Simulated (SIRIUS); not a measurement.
# TiAs (P6_3/mmc) in SIRIUS: reference runs

How does TiAs come out in PBEsol? The cell is run as given.

All numbers are computed with SIRIUS 7.12.0; they aren't measurements. Logs are shortened: lines on timing, memory, paths and dates and some standing lists are left out, and cuts for length are marked. The log counts tension as positive stress, the text compression.

**1. Starting point**

Symmetry: P6_3/mmc, No. 194, hexagonal system. Conventional cell: a = 3.680 Å, b = 3.680 Å, c = 6.024 Å, α = 90.00°, β = 90.00°, γ = 120.00°. Around As (site symmetry -6m2) lie 6 Ti at 2.60 Å. Ti (site symmetry -3m) has 6 As at 2.60 Å as nearest neighbours.

The cell is a database's computed one.

**2. Single point, PBEsol**

Input file sirius.json:

```json
{
  "control": {
    "processing_unit": "cpu",
    "verbosity": 2,
    "num_bands_to_print": 38,
    "print_forces": true,
    "print_stress": true
  },
  "parameters": {
    "electronic_structure_method": "pseudopotential",
    "xc_functionals": ["XC_GGA_X_PBE_SOL", "XC_GGA_C_PBE_SOL"],
    "gk_cutoff": 9.2,
    "pw_cutoff": 18.4,
    "ngridk": [8, 8, 5],
    "shiftk": [0, 0, 0],
    "smearing": "fermi_dirac",
    "smearing_width": 0.0018374661,
    "num_bands": 38,
    "num_mag_dims": 0,
    "num_dft_iter": 100,
    "energy_tol": 1e-08,
    "density_tol": 1e-06
  },
  "iterative_solver": {
    "type": "davidson",
    "min_tolerance": 1e-10
  },
  "mixer": {
    "type": "anderson",
    "beta": 0.7,
    "max_history": 8
  },
  "settings": {
    "tol_ne": 1e-10,
    "pseudo_grid_cutoff": 6.5
  },
  "unit_cell": {
    "lattice_vectors": [
      [6.954546466429, 0.0, 0.0],
      [-3.477273233214, 6.022813911736, 0.0],
      [0.0, 0.0, 11.383080971535]
    ],
    "atom_coordinate_units": "lattice",
    "atom_types": ["As", "Ti"],
    "atom_files": {
      "As": "As.json",
      "Ti": "Ti.json"
    },
    "atoms": {
      "As": [
        [0.3333333333, 0.6666666667, 0.25],
        [0.6666666667, 0.3333333333, 0.75]
      ],
      "Ti": [
        [0.0, 0.0, 0.0],
        [0.0, 0.0, 0.5]
      ]
    }
  }
}
```

Potentials or basis: PseudoDojo 0.4.1 PBEsol standard (scalar relativistic).

The run is started by

```console
$ upf_to_json As.upf
$ upf_to_json Ti.upf
$ OMP_NUM_THREADS=1 sirius.scf --input=sirius.json --output=out.json --task=0
```

Output:

```text
[info] SIRIUS version : 7.12.0
[info] number of MPI ranks           : 1
[info] MPI grid                      : 1 1
[info] maximum number of OMP threads : 1
[fft] FFT context for density and potential
[fft] =====================================
[fft]   comm size                             : 1
[fft]   plane wave cutoff                     : 18.4
[fft]   grid size                             : 45 45 72   total : 145800
[fft]   grid limits                           : -22 22   -22 22   -35 36
[fft]   number of G-vectors within the cutoff : 25123
[fft]   local number of G-vectors             : 25123
[fft]   number of G-shells                    : 2527
[fft] FFT context for coarse grid
[fft] =====================================
[fft]   comm size                             : 1
[fft]   plane wave cutoff                     : 18.4
[fft]   grid size                             : 45 45 72   total : 145800
[fft]   grid limits                           : -22 22   -22 22   -35 36
[fft]   number of G-vectors within the cutoff : 25123
[fft]   local number of G-vectors             : 25123
[fft]   number of G-shells                    : 2527
[unit cell] lattice vectors
[unit cell]   a1 :       6.9545464664      0.0000000000      0.0000000000
[unit cell]   a2 :      -3.4772732332      6.0228139117      0.0000000000
[unit cell]   a3 :       0.0000000000      0.0000000000     11.3830809715
[unit cell] reciprocal lattice vectors
[unit cell]   b1 :       0.9034644225      0.5216154275     -0.0000000000
[unit cell]   b2 :       0.0000000000      1.0432308551      0.0000000000
[unit cell]   b3 :       0.0000000000     -0.0000000000      0.5519758072
[unit cell] unit cell volume :       476.79103757 [a.u.^3]
[unit cell] 1/sqrt(omega)    :         0.04579689
[unit cell] MT volume        :         0.00000000 ( 0.00%)
[unit cell] IT volume        :       476.79103757 (100.00%)
[unit cell] number of atom types : 2
[unit cell] type id : 0 symbol : As mt_radius :  13.410000 num_atoms : 2
[unit cell] type id : 1 symbol : Ti mt_radius :  15.850000 num_atoms : 2
[unit cell] total number of atoms : 4
[unit cell] number of symmetry classes : 2
[unit cell] number of PAW atoms : 0
[unit cell] atom id  type id  class id             position                      vector_field
[unit cell] ------------------------------------------------------------------------------------------
[unit cell]      0        0        0      0.33333   0.66667   0.25000      0.00000   0.00000   0.00000
[unit cell]      1        0        0      0.66667   0.33333   0.75000      0.00000   0.00000   0.00000
[... 423 lines left out ...]
[find] iterative solver converged : false
[find] converged after 23 SCF iterations!
[find] Charges and magnetic moments
[find] --------------------------------------------------------------------------------
[find] total charge          : 54.000000
[find] Energy
[find] --------------------------------------------------------------------------------
[find] valence_eval_sum               :     -25.74169651
[find] <rho|V^{XC}>                   :     -51.47416717
[find] <rho|E^{XC}>                   :     -64.41766557
[find] <mag|B^{XC}>                   :       0.00000000
[find] <rho|V^{H}>                    :     162.09467983
[find] one-electron contribution      :    -136.36220916 (Ha),    -272.72441833 (Ry)
[find] hartree contribution           :      81.04733992
[find] xc contribution                :     -64.41766557
[find] ewald contribution             :    -210.87506074
[find] PAW contribution               :       0.00000000
[find] smearing (-TS)                 :      -0.00130054
[find] SCF correction                 :      -0.00001039
[find] Total energy                   :    -330.60760596 (Ha),    -661.21521192 (Ry)
[find] Free energy (E-TS)             :    -330.60890650 (Ha),    -661.21781300 (Ry)
[find] band gap (eV)                  :       0.00000000
[find] Efermi                         :       0.49169605
[ground_state] === stress tensor components [kbar] ===
[ground_state] === stress_kin ===
[ground_state] -81838.987470    0.000000    0.000000
[ground_state]     0.000000-81838.987470    0.000000
[ground_state]     0.000000    0.000000-82315.340927
[ground_state] === stress_har ===
[ground_state] -15794.282501    0.000000   -0.000000
[ground_state]     0.000000-15794.282501   -0.000000
[ground_state]    -0.000000   -0.000000-18422.751575
[ground_state] === stress_ewald ===
[ground_state] 44791.238756   -0.000000   -0.000000
[ground_state]    -0.00000044791.238756    0.000000
[ground_state]    -0.000000    0.00000040540.724954
[ground_state] === stress_vloc ===
[ground_state] -1664.965082    0.000000    0.000000
[ground_state]     0.000000-1664.965082    0.000000
[ground_state]     0.000000    0.000000 5467.453353
[ground_state] === stress_xc ===
[ground_state] -7759.384034    0.000000    0.000000
[ground_state]     0.000000-7759.384033   -0.000000
[ground_state]     0.000000   -0.000000-7764.722231
[ground_state] === stress_core ===
[ground_state] 17848.462402   -0.000000    0.000000
[ground_state]    -0.00000017848.462402   -0.000000
[ground_state]     0.000000   -0.00000017849.202527
[ground_state] === stress_nonloc ===
[ground_state] 44458.692978   -0.000000    0.000000
[ground_state]    -0.00000044458.692977    0.000000
[ground_state]     0.000000    0.00000044669.111439
[ground_state] === stress_us_nl ===
[ground_state] 44458.692978   -0.000000    0.000000
[ground_state]    -0.00000044458.692977    0.000000
[ground_state]     0.000000    0.00000044669.111439
[ground_state] === stress_total ===
[ground_state]    40.775050   -0.000000    0.000000
[ground_state]    -0.000000   40.775050    0.000000
[ground_state]     0.000000    0.000000   23.677539
[ground_state] ==== total Forces in Ha/bohr =====
[ground_state] atom:    0, force:       0.0000000      0.0000000     -0.0000000
[ground_state] atom:    1, force:       0.0000000     -0.0000000      0.0000000
[ground_state] atom:    2, force:       0.0000000      0.0000000      0.0000000
[ground_state] atom:    3, force:       0.0000000      0.0000000      0.0000000
[ground_state] ==== ultrasoft contribution from Qij =====
[ground_state] atom:    0, force:       0.0000000      0.0000000      0.0000000
[ground_state] atom:    1, force:       0.0000000      0.0000000      0.0000000
[ground_state] atom:    2, force:       0.0000000      0.0000000      0.0000000
[ground_state] atom:    3, force:       0.0000000      0.0000000      0.0000000
[ground_state] ==== non-local contribution from Beta-projector =====
[ground_state] atom:    0, force:       0.0000000      0.0000000      0.0000000
[ground_state] atom:    1, force:       0.0000000     -0.0000000      0.0000000
[ground_state] atom:    2, force:       0.0000000      0.0000000      0.0000000
[ground_state] atom:    3, force:       0.0000000      0.0000000      0.0000000
[ground_state] ==== contribution from local potential =====
[ground_state] atom:    0, force:       0.0000000      0.0000000     -0.0000000
[ground_state] atom:    1, force:      -0.0000000     -0.0000000      0.0000000
[ground_state] atom:    2, force:       0.0000000      0.0000000      0.0000000
[ground_state] atom:    3, force:       0.0000000      0.0000000      0.0000000
[ground_state] ==== contribution from core density =====
[ground_state] atom:    0, force:      -0.0000000     -0.0000000      0.0000000
[ground_state] atom:    1, force:       0.0000000      0.0000000      0.0000000
[ground_state] atom:    2, force:       0.0000000      0.0000000      0.0000000
[ground_state] atom:    3, force:       0.0000000      0.0000000      0.0000000
[ground_state] ==== Ewald forces from ions =====
[ground_state] atom:    0, force:      -0.0000000      0.0000000      0.0000000
[ground_state] atom:    1, force:       0.0000000     -0.0000000      0.0000000
[ground_state] atom:    2, force:       0.0000000      0.0000000      0.0000000
[ground_state] atom:    3, force:       0.0000000      0.0000000      0.0000000
[~DFT_ground_state] local op. applied: 47974
[~DFT_ground_state] evp. work count: 4524.94
[~DFT_ground_state] number of iterative solver steps: 1855
```

Wall time 2.4 min (1 thread of Intel Xeon 6975P-C (Granite Rapids), shared host); peak memory 0.66 GiB.

What came out:

* Free energy: -8996.3267 eV
* Pressure: -3.5 GPa
* Band gap on the k mesh: none (metal or under the smearing width)
